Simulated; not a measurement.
**87Sr fingerprints of the forms of SrH4O3**

Level of theory: DFT, PBE, plane waves and PAW, scalar-relativistic, 420 eV cutoff. Q(87Sr) = 305.0 mb, I = 9/2. The cells come from the Materials Project (computed, not necessarily observed phases), with the atoms as given. Calculated pressures reach 3 GPa in size and forces 0.4 eV/Å in them. Spin–orbit coupling is left out.

(1) Rank the structures by their largest 87Sr |C_Q|, smallest first.
A. P1, 16 atoms in the cell run; Sr sites: (1) 7 O at 2.55–2.75 Å. (2) 8 O at 2.54–3.11 Å.
B. P2_1, 16 atoms in the cell run; Sr site: 8 O at 2.61–2.68 Å

Results:

(1) B (29.9 MHz), A (37.6 MHz).

Of two timed runs behind this (inputs of 16 atoms), the shorter needed 49 s of wall time and the longer 50 s, on one thread of Arm Neoverse V1 or Arm Neoverse V2. The hosts were shared with other jobs. The program was a development build.
